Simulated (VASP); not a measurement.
Crystal: Te2Pd (Merenskyite).

```
CELL_PARAMETERS angstrom
4.03650 0.00000 0.00000
-2.01825 3.49571 0.00000
0.00000 0.00000 5.12620
ATOMIC_POSITIONS crystal
Te 0.33333 0.66667 0.25000
Te 0.66667 0.33333 0.75000
Pd 0.00000 0.00000 0.00000
```

| Property | Result |
| --- | --- |
| Program | VASP 6.6.1 |
| Task | relaxation of cell and atoms |
| Functional | optB86b-vdW |
| Potentials or basis | VASP PAW PBE potentials, release 64 (Te, Pd) |
| Cutoff | 600 eV |
| k mesh | 12 × 12 × 7 |
| Occupations | methfessel-paxton, width 0.1 eV |
| Spin | no spin polarisation |

At the start: pressure 5.2 GPa; volume 24.11 Å³/atom.

Task: How do energy, volume and symmetry change on relaxing?

Result: Over 15 steps the energy falls by 36.1 meV/atom and the volume is 24.65 Å³/atom (+2.2 %); space group P-3m1 (No. 164, to 0.05 Å).

Step by step:
| step | energy change (eV) | largest force (eV/Å) | pressure (GPa) | volume (Å³) |
| --- | --- | --- | --- | --- |
| 1 | 0.0000 | 0.9965 | 5.24 | 72.33 |
| 2 | 0.0132 | 0.2265 | -5.47 | 80.90 |
| 3 | -0.0814 | 0.3305 | -0.68 | 76.22 |
| 4 | -0.0814 | 0.3418 | -0.57 | 76.14 |
| 5 | -0.0935 | 0.2635 | -0.42 | 75.56 |
| 6 | -0.1069 | 0.0453 | 0.14 | 74.14 |
| 7 | -0.1070 | 0.0363 | 0.16 | 74.08 |
| 8 | -0.1075 | 0.0261 | -0.35 | 74.35 |
| 9 | -0.1076 | 0.0129 | -0.25 | 74.29 |
| 10 | -0.1082 | 0.0119 | -0.10 | 74.06 |
| 11 | -0.1082 | 0.0109 | 0.02 | 73.89 |
| 12 | -0.1083 | 0.0109 | 0.01 | 73.92 |
| 13 | -0.1083 | 0.0108 | 0.01 | 73.93 |
| 14 | -0.1083 | 0.0108 | 0.00 | 73.94 |
| 15 | -0.1083 | 0.0070 | 0.00 | 73.95 |

Final structure:
```xyz
3
Lattice="4.0708 0.0000 0.0000 -2.0354 3.5254 0.0000 0.0000 0.0000 5.1532" Properties=species:S:1:pos:R:3 pbc="T T T"
Te    0.0000    2.3503    1.3763
Te    2.0354    1.1751    3.7769
Pd    0.0000    0.0000    0.0000
```

Caveat: the PAW data sets were made with another functional, which shifts forces and pressure a little.

Cost: the optB86b-vdW cell relaxation behind this (3 atoms in its input) took 11 min on one MPI rank of Intel Xeon 6975P-C (Granite Rapids). The command was `mpirun -np 1 vasp_std > vasp.out`. The host was shared with other jobs.
